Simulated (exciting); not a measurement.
# MnAu (Pm-3m) in exciting: reference runs

Aim: a first look at MnAu with PBEsol, on the cell as given.

Everything below comes from runs of exciting sodium. Logs are shortened: lines on timing, memory, paths and dates and some standing lists are left out, and cuts for length are marked.

### Step 1. The structure

The structure is cubic, space group Pm-3m (No. 221). Conventional cell: a = 3.208 Å, b = 3.208 Å, c = 3.208 Å, α = 90.00°, β = 90.00°, γ = 90.00°. Around Au (site symmetry m-3m) lie 8 Mn at 2.78 Å. Mn (site symmetry m-3m) is surrounded by 8 Au at 2.78 Å.

The cell comes from a database or a generator and needn't be the stable form of this composition.

### Step 2. Single point, PBEsol, collinear spin, ferromagnetic start

input.xml reads:

```xml
<input>
  <title>MnAu</title>
  <structure speciespath="./" tshift="false">
    <crystal scale="1">
      <basevect>6.061784226358 0.000000000000 0.000000000000</basevect>
      <basevect>0.000000000000 6.061784226358 0.000000000000</basevect>
      <basevect>0.000000000000 0.000000000000 6.061784226358</basevect>
    </crystal>
    <species speciesfile="Au.xml" rmt="2.3">
      <atom coord="0.000000000000 0.000000000000 0.000000000000" bfcmt="0 0 0"/>
    </species>
    <species speciesfile="Mn.xml" rmt="2">
      <atom coord="0.500000000000 0.500000000000 0.500000000000" bfcmt="0 0 -8"/>
    </species>
  </structure>
  <groundstate do="fromscratch" ngridk="8 8 8" rgkmax="9" gmaxvr="14" lmaxapw="10" lmaxmat="10" lmaxvr="8" xctype="GGA_PBE_SOL" stype="Fermi Dirac" swidth="0.00183747" nempty="28" ValenceRelativity="iora*" epsengy="1e-05" epspot="1e-05" maxscl="90" tforce="true" outputlevel="normal">
    <spin reducebf="0.5"/>
  </groundstate>
  <properties>
    <chargedensityplot>
      <plot3d>
        <box grid="17 17 17">
          <origin coord="0 0 0"/>
          <point coord="1 0 0"/>
          <point coord="0 1 0"/>
          <point coord="0 0 1"/>
        </box>
      </plot3d>
    </chargedensityplot>
    <elfplot>
      <plot3d>
        <box grid="17 17 17">
          <origin coord="0 0 0"/>
          <point coord="1 0 0"/>
          <point coord="0 1 0"/>
          <point coord="0 0 1"/>
        </box>
      </plot3d>
    </elfplot>
    <exccplot>
      <plot3d>
        <box grid="17 17 17">
          <origin coord="0 0 0"/>
          <point coord="1 0 0"/>
          <point coord="0 1 0"/>
          <point coord="0 0 1"/>
        </box>
      </plot3d>
    </exccplot>
  </properties>
</input>
```

Potentials or basis: all-electron LAPW+lo, shipped species files, valence relativity iora*.

Run with:

```bash
OMP_NUM_THREADS=1 exciting_smp
```

INFO.OUT:

```text
================================================================================
EXCITING SODIUM started
[... 10 lines left out ...]

 Lattice vectors (cartesian) :
      6.0617842264      0.0000000000      0.0000000000
      0.0000000000      6.0617842264      0.0000000000
      0.0000000000      0.0000000000      6.0617842264

 Reciprocal lattice vectors (cartesian) :
      1.0365240782      0.0000000000      0.0000000000
      0.0000000000      1.0365240782      0.0000000000
      0.0000000000      0.0000000000      1.0365240782

 Unit cell volume                           :     222.7416435263
 Brillouin zone volume                      :       1.1136229827

 Species :    1 (Au)
     parameters loaded from                 :    Au.xml
     name                                   :    gold
     nuclear charge                         :     -79.00000000
     electronic charge                      :      79.00000000
     atomic mass                            :  359048.05590000
     muffin-tin radius                      :       2.30000000
     # of radial points in muffin-tin       :     450

     atomic positions (lattice) :
       1 :   0.00000000  0.00000000  0.00000000

     magnetic fields (cartesian) :
       1 :   0.00000000  0.00000000  0.00000000

 Species :    2 (Mn)
     parameters loaded from                 :    Mn.xml
     name                                   :    manganese
     nuclear charge                         :     -25.00000000
     electronic charge                      :      25.00000000
     atomic mass                            :  100145.93690000
     muffin-tin radius                      :       2.00000000
     # of radial points in muffin-tin       :     350

     atomic positions (lattice) :
       1 :   0.50000000  0.50000000  0.50000000

     magnetic fields (cartesian) :
       1 :   0.00000000  0.00000000 -8.00000000

 Total number of atoms per unit cell        :       2

 Spin treatment                             :    spin-polarised
 Global magnetic field (cartesian) :        0.00000000   0.00000000   0.00000000
 collinear magnetisation in z-direction

 Number of Bravais lattice symmetries       :      48
 Number of crystal symmetries               :      48

 k-point grid                               :       8    8    8
 Total number of k-points                   :      35
 k-point set is reduced with crystal symmetries

 R^MT_min * |G+k|_max (rgkmax)              :       9.00000000
 Species with R^MT_min                      :       2 (Mn)
 Maximum |G+k| for APW functions            :       4.50000000
 Maximum |G| for potential and density      :      14.00000000

 G-vector grid sizes                        :      30    30    30
 Total number of G-vectors                  :   10395

 Maximum angular momentum used for
     APW functions                          :      10
     computing H and O matrix elements      :      10
     potential and density                  :       8
     inner part of muffin-tin               :       2

 Total nuclear charge                       :    -104.00000000
 Total electronic charge                    :     104.00000000
 Total core charge                          :      58.00000000
 Total valence charge                       :      46.00000000

 Number of empty states                     :      28
 Total number of valence states             :     104

 Maximum Hamiltonian size                   :     399
 Maximum number of plane-waves              :     360
 Total number of local-orbitals             :      39

 Exchange-correlation type                  :      22
[... 23 lines left out ...]
+ SCF iteration number :    1                                                  +
++++++++++++++++++++++++++++++++++++++++++++++++++++++++++++++++++++++++++++++++
 Total energy                               :    -20151.19080907
 _______________________________________________________________
 Fermi energy                               :         0.33632884
 Kinetic energy                             :     23087.86083108
 Coulomb energy                             :    -42828.10964854
 Exchange energy                            :      -404.21131701
 Correlation energy                         :        -6.73067460
 No external B-field energy in total energy

 DOS at Fermi energy (states/Ha/cell)       :       131.75430349

 Electron charges :
     core                                   :        58.00000000
     core leakage                           :         0.00154825
     valence                                :        46.00000000
     interstitial                           :         4.67991265
     charge in muffin-tin spheres :
                  atom     1    Au          :        75.41229692
                  atom     2    Mn          :        23.90779043
     total charge in muffin-tins            :        99.32008735
     total charge                           :       104.00000000

 Moments :
     interstitial                           :         0.14903356
     moment in muffin-tin spheres :
                  atom     1    Au          :         0.33591284
                  atom     2    Mn          :         2.12513769
     total moment in muffin-tins            :         2.46105054
     total moment                           :         2.61008410

++++++++++++++++++++++++++++++++++++++++++++++++++++++++++++++++++++++++++++++++
+ SCF iteration number :    2                                                  +
++++++++++++++++++++++++++++++++++++++++++++++++++++++++++++++++++++++++++++++++
 Total energy                               :    -20217.34180341
 _______________________________________________________________
 Fermi energy                               :         0.43412611
 Kinetic energy                             :     23033.01356632
 Coulomb energy                             :    -42839.65142811
 Exchange energy                            :      -403.95991246
 Correlation energy                         :        -6.74402918
 No external B-field energy in total energy
[... 749 lines left out ...]
++++++++++++++++++++++++++++++++++++++++++++++++++++++++++++++++++++++++++++++++
+ SCF iteration number :   22                                                  +
++++++++++++++++++++++++++++++++++++++++++++++++++++++++++++++++++++++++++++++++
 Total energy                               :    -20200.20193815
 _______________________________________________________________
 Fermi energy                               :         0.36895005
 Kinetic energy                             :     23051.12821529
 Coulomb energy                             :    -42839.92138954
 Exchange energy                            :      -404.68429394
 Correlation energy                         :        -6.72446996
 No external B-field energy in total energy

 DOS at Fermi energy (states/Ha/cell)       :        37.09984644

 Electron charges :
     core                                   :        58.00000000
     core leakage                           :         0.00142751
     valence                                :        46.00000000
     interstitial                           :         4.41365981
     charge in muffin-tin spheres :
                  atom     1    Au          :        76.78650271
                  atom     2    Mn          :        22.79983748
     total charge in muffin-tins            :        99.58634019
     total charge                           :       104.00000000

 Moments :
     interstitial                           :         0.31331279
     moment in muffin-tin spheres :
                  atom     1    Au          :         0.08158796
                  atom     2    Mn          :         3.66396973
     total moment in muffin-tins            :         3.74555769
     total moment                           :         4.05887048

 RMS change in effective potential (target) :  0.458207E-08  ( 0.100000E-04)
 Absolute change in total energy   (target) :  0.305336E-06  ( 0.100000E-04)
 Charge distance                   (target) :  0.156149E-08  ( 0.100000E-04)
 Abs. change in max-nonIBS-force   (target) :   0.00000      ( 0.500000E-04)

++++++++++++++++++++++++++++++++++++++++++++++++++++++++++++++++++++++++++++++++
| Convergency criteria checked for the last 2 iterations                       +
| Convergence targets achieved. Performing final SCF iteration                 +
++++++++++++++++++++++++++++++++++++++++++++++++++++++++++++++++++++++++++++++++
 Total energy                               :    -20200.20194000
 _______________________________________________________________
 Fermi energy                               :         0.36895005
 Kinetic energy                             :     23051.12821463
 Coulomb energy                             :    -42839.92139067
 Exchange energy                            :      -404.68429400
 Correlation energy                         :        -6.72446996
 No external B-field energy in total energy

 DOS at Fermi energy (states/Ha/cell)       :        37.09985553

 Electron charges :
     core                                   :        58.00000000
     core leakage                           :         0.00142751
     valence                                :        46.00000000
     interstitial                           :         4.41365978
     charge in muffin-tin spheres :
                  atom     1    Au          :        76.78650271
                  atom     2    Mn          :        22.79983751
     total charge in muffin-tins            :        99.58634022
     total charge                           :       104.00000000

 Moments :
     interstitial                           :         0.31331274
     moment in muffin-tin spheres :
                  atom     1    Au          :         0.08158796
                  atom     2    Mn          :         3.66396952
     total moment in muffin-tins            :         3.74555748
     total moment                           :         4.05887022

++++++++++++++++++++++++++++++++++++++++++++++++++++++++++++++++++++++++++++++++
+ Self-consistent loop stopped                                                 +
++++++++++++++++++++++++++++++++++++++++++++++++++++++++++++++++++++++++++++++++
 STATE.OUT is written

--------------------------------------------------------------------------------
- Writing atomic positions and forces                                          -
--------------------------------------------------------------------------------

 Atomic positions (lattice) :
 atom     1  Au  :     0.00000000    0.00000000    0.00000000
 atom     2  Mn  :     0.50000000    0.50000000    0.50000000

 Total atomic forces including IBS (cartesian) :
 atom     1  Au  :     0.00000000   -0.00000000   -0.00000000
 atom     2  Mn  :     0.00000000    0.00000000    0.00000000

 Atomic force components including IBS (cartesian) :
 atom     1  Au  :     0.00000000    0.00000000    0.00000000   HF force
                 :    -0.00000000   -0.00000000    0.00000000   core correction
                 :     0.00000000    0.00000000   -0.00000000   IBS correction
 atom     2  Mn  :    -0.00000000    0.00000000   -0.00000000   HF force
                 :     0.00000000    0.00000000    0.00000000   core correction
                 :    -0.00000000   -0.00000000    0.00000000   IBS correction

********************************************************************************
[... 7 lines left out ...]
| EXCITING SODIUM stopped                                                      =
================================================================================
```

Run time: 6.5 min. Hardware: 1 thread of Arm Neoverse V1, shared host; peak memory 0.14 GiB.

Results:

```
Free energy                                       : -549675.5081 eV
Band gap on the k mesh                            : none (metal or under the smearing width)
Net moment                                        : 4.06 μB per cell
Site moments                                      : Au +0.08; Mn +3.66 μB
All electrons inside the program's atomic spheres : Au 76.79; Mn 22.80 (radii Au 2.3, Mn 2.0 bohr)
```

Levels at points of the mesh, in eV from the Fermi level:
Spin up:
```csv
k point,band 22,band 23,band 24,band 25,band 26,band 27,band 28,band 29
"(0.00, 0.00, 0.00)",-2.37,-1.48,-1.48,-1.48,6.12,6.12,6.12,11.45
"(0.50, 0.00, 0.00)",-2.68,-2.68,-2.19,-2.17,-1.28,12.12,12.12,12.26
"(0.50, 0.50, 0.00)",-1.90,-1.25,-1.25,-0.96,-0.96,2.44,5.05,12.74
"(0.50, 0.50, 0.50)",-2.98,-1.88,-1.88,3.13,5.41,5.48,5.48,5.48
```
Spin down:
| k point | band 17 | band 18 | band 19 | band 20 | band 21 | band 22 | band 23 | band 24 | band 25 | band 26 |
| --- | --- | --- | --- | --- | --- | --- | --- | --- | --- | --- |
| (0.00, 0.00, 0.00) | -5.94 | -3.95 | -3.95 | -3.95 | 0.81 | 0.81 | 1.82 | 1.82 | 1.82 | 6.65 |
| (0.50, 0.00, 0.00) | -4.49 | -4.49 | -3.98 | -3.69 | -2.09 | -0.04 | 0.55 | 0.55 | 1.39 | 2.34 |
| (0.50, 0.50, 0.00) | -4.76 | -4.76 | -2.97 | -1.49 | -0.55 | -0.55 | 1.13 | 1.86 | 1.86 | 2.10 |
| (0.50, 0.50, 0.50) | -5.65 | -2.93 | -2.93 | -1.25 | -1.25 | -1.25 | 2.14 | 2.14 | 3.12 | 6.86 |

Caveat: the log's total energy holds no entropy term; the free energy is that total less TS from the occupations; the basis of Au and Ba changes in steps between geometries, so energy differences can be off by several meV. The run has no spin-orbit coupling, so splittings on Au are missing.
